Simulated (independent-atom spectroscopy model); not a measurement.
Calculated for a thin film: kinematic factor at the mean atomic weight, Rutherford cross section in the laboratory frame with L'Ecuyer screening, area = atoms × cross section. Energy loss, isotope splitting and nuclear resonances are left out, resolution is ideal, and atoms about as light as the ion give no peak. Conditions: 0.3 MeV ¹H ions, scattering angle 170°.

Task: Which composition gives this spectrum?

```
energy (keV)  relative intensity
       281.7               100.0
       285.2                91.3
```

In this model the signal per atom, relative to the largest, is 0.730 for the peak at 281.7, 1.00 for the peak at 285.2.

A. Cu₃Se₂
B. Cu₂Se₃
C. Cu₂Se
D. Cu₉Se₈

Result: A. Assignments: 281.7 Cu, 285.2 Se. Intensity over signal per atom gives Cu 100.0/0.730 ≈ 140, Se 91.3/1.00 ≈ 91, in the ratio 3 : 2.
